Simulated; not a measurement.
## Pressure against volume: TlI

```xyz
2
Lattice="4.1980 0.0000 0.0000 0.0000 4.1980 0.0000 0.0000 0.0000 4.1980" Properties=species:S:1:pos:R:3 pbc="T T T"
Tl    0.0000    0.0000    0.0000
I     2.0990    2.0990    2.0990
```

Conventional cell: a = 4.198 Å, b = 4.198 Å, c = 4.198 Å, α = 90.00°, β = 90.00°, γ = 90.00°. Tl (atom 1) is surrounded by 8 I at 3.64 Å. I (atom 2) is surrounded by 8 Tl at 3.64 Å.

The cell is COD entry 9008795, as deposited and not checked against the literature; nothing was relaxed.

No spin–orbit coupling, which matters for the heavy atoms here.

Methods: DFT, PBE, all-electron LAPW, scalar-relativistic; DFT, PBE, PAW with the program's default frozen-core files, scalar-relativistic.

For LAPW: a Γ-centred 6×6×6 k mesh, Fermi–Dirac smearing of 0.03 eV, basis error target 0.5 meV/atom, no spin polarisation. PAW takes a cutoff of 420 eV at this cell. The runs share mesh, smearing and spin set-up. Plane-wave (PAW) pressures include the program's estimate of the Pulay term.

The cell above is scaled evenly, with fractional coordinates and shape held.

```tsv
V/V(cell)	V (Å³/atom)	P, LAPW (GPa)	P, PAW (GPa)	gap on the k mesh, LAPW (eV)	free energy over the lowest listed, PAW (meV/atom)
0.9500	35.142	2.53	2.52	1.42	29.2
0.9750	36.066	1.82	1.82	1.53	16.8
1.0000	36.991	1.21	1.21	1.62	8.1
1.0250	37.916	0.69	0.69	1.70	2.6
1.0500	38.841	0.23	0.23	1.78	0.0
```

Run times: 10 timed runs behind this (inputs of 2 atoms) took 3.9 to 26 s of wall time each (median 7.3 s), on one thread of Arm Neoverse V1. Launch command: `dft run input.yaml --threads 1 --pin off --max-ram 2048MiB --backend cpu --events-out ev --progress --plain --runs-dir out`. The hosts were shared, and the program was a development build.
